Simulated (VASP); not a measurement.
# Settings for CdTe: self-consistent run

CdTe, Imm2 (no. 44), 2 atoms in the cell. TPSS; PAW potentials Te, Cd (PBE set). VASP 6.6.1. The cell is changed on purpose: last atom moved by 0.05 Å along z, cell strained by +1.5% along z.

Wanted: energy within 2 meV/atom.

What the run is for: energy.

Caution: the series after EDIFF ran at its loose choice, so their scatter is partly unfinished convergence.

POSCAR:
```
CdTe
1.0
    0.0000000000      3.2050000000      3.2530750000
    3.2050000000      0.0000000000      3.2530750000
    3.2050000000      3.2050000000      0.0000000000
Te Cd
1 1
Direct
    0.7500000000      0.7500000000      0.7500000000
    0.0078003100      0.0078003100     -0.0078003100
```

The series start from Plane-wave cutoff (eV): 360; k-point mesh: 6 × 6 × 6; Precision mode (PREC): Accurate; Electronic threshold (eV): 1e-6; Bands in all (NBANDS): 19; Aspherical gradient terms in the spheres (LASPH): yes; Electronic algorithm: ALGO=Normal; Kinetic-energy density mixed (LMIXTAU): LMIXTAU=True; Placing of the Fermi level (EFERMI): EFERMI=MIDGAP. Each series keeps the choices made before it, and each single choice may use up half of a tolerance.

## Plane-wave cutoff (eV)

| Plane-wave cutoff (eV) | Energy less reference (meV/atom) | SCF iterations |
|---|---|---|
| 220 | 130.6 | 22 |
| 280 | -7.2 | 23 |
| 320 | -11.4 | 26 |
| 360 | -6.9 | 24 |
| 410 | -2.4 | 20 |
| 480 | 0.1 | 21 |
| 580 | -0.3 | 21 |
| 720 (reference) | 0.0 | 21 |

Chosen: 480, the loosest value from which every tighter one stays within half of the tolerance.

## k-point mesh

| k-point mesh | Energy less reference (meV/atom) | SCF iterations |
|---|---|---|
| 2 × 2 × 2 | 629.0 | 22 |
| 3 × 3 × 3 | 122.9 | 20 |
| 4 × 4 × 4 | 30.4 | 21 |
| 5 × 5 × 5 | 8.8 | 21 |
| 6 × 6 × 6 | 2.8 | 21 |
| 8 × 8 × 8 | 0.4 | 21 |
| 9 × 9 × 9 | 0.2 | 21 |
| 12 × 12 × 12 (reference) | 0.0 | 21 |

Chosen: 8 × 8 × 8.

## Precision mode (PREC)

| Precision mode (PREC) | Energy less reference (meV/atom) | SCF iterations | Time (s) |
|---|---|---|---|
| SingleN | -4.6 | 20 | 124 |
| Normal | 0.0 | 21 | 136 |
| Accurate (reference) | 0.0 | 21 | 300 |

Chosen: Normal.

## Electronic threshold (eV)

| Electronic threshold (eV) | Energy less reference (meV/atom) | SCF iterations | Time (s) |
|---|---|---|---|
| 0.001 | 1.1 | 14 | 87 |
| 0.0001 | 0.0 | 18 | 128 |
| 1e-5 | 0.0 | 18 | 126 |
| 1e-6 | 0.0 | 21 | 136 |
| 1e-7 (reference) | 0.0 | 24 | 159 |

Chosen: 0.0001.

## Bands in all (NBANDS)

| Bands in all (NBANDS) | Energy less reference (meV/atom) | SCF iterations |
|---|---|---|
| 10 | 0.0 | 16 |
| 11 | 0.0 | 16 |
| 13 | 0.0 | 16 |
| 15 | 0.0 | 16 |
| 19 | 0.0 | 18 |
| 29 (reference) | 0.0 | 17 |

Chosen: 10.

## Aspherical gradient terms in the spheres (LASPH)

| Aspherical gradient terms in the spheres (LASPH) | Energy less reference (meV/atom) | SCF iterations |
|---|---|---|
| no | 1.6 | 16 |
| yes (reference) | 0.0 | 16 |

Chosen: yes; the one before it in the list is off by more than half of the tolerance.

## Electronic algorithm

| Electronic algorithm | Energy less reference (meV/atom) | SCF iterations |
|---|---|---|
| ALGO=Normal | 0.0 | 16 |
| ALGO=Fast | 0.5 | 13 |
| ALGO=VeryFast | 0.0 | 24 |
| ALGO=All ISEARCH=1 | 0.0 | 12 |
| ALGO=All ISEARCH=0 | 0.0 | 12 |
| ALGO=Damped TIME=0.4 | 0.0 | 18 |
| ALGO=Damped TIME=0.1 | 0.0 | 30 |

Chosen: ALGO=All ISEARCH=1; it ran faster than the first row here, though the host's load varied.

## Placing of the Fermi level (EFERMI)

| Placing of the Fermi level (EFERMI) | Energy less reference (meV/atom) | SCF iterations | Time (s) |
|---|---|---|---|
| EFERMI=MIDGAP | 0.0 | 12 | 44 |
| EFERMI=LEGACY | 0.0 | 12 | 53 |

Chosen: EFERMI=MIDGAP; no other choice that stays within half of the tolerance saves 30 % of the time.

## All choices together

| Input | Energy less reference (meV/atom) | Time (s) |
|---|---|---|
| the program's defaults (naive) | 26.2 | 5.8 |
| chosen settings | 0.5 | 44 |
| reference settings throughout | 0.0 | 2482 |

The tolerance is met.

## The input

INCAR:
```
SYSTEM = CdTe
METAGGA = TPSS
ISMEAR = 0
SIGMA = 0.03
LWAVE = .False.
LCHARG = .False.
ISIF = 2
PREC = Normal
LASPH = .True.
LREAL = .False.
ALGO = All
EDIFF = 1E-4
NELM = 120
GGA_COMPAT = .False.
ENCUT = 480
EFERMI = MIDGAP
LMIXTAU = .True.
KPAR = 2
NBANDS = 10
ISEARCH = 1
```

KPOINTS:
```
Automatic mesh
0
Gamma
  8 8 8
  0 0 0
```

Commands:
```
cat potpaw_PBE.64/Te/POTCAR potpaw_PBE.64/Cd/POTCAR > POTCAR
mpirun -np 2 vasp_std > vasp.out
```

The chosen input took VASP 6.6.1 44 s on 2 cores (AMD EPYC 7R43 (Zen 3)), a shared host.

## An input that fails: one k point for a small cell

It runs to its end, but against the unchanged starting input it is off by 5951.5 meV/atom in the energy.

k mesh: 6 × 6 × 6 becomes 1 × 1 × 1.

Changes against the starting input:
```
- NELM = 120
- KPAR = 2
+ NELM = 63
```
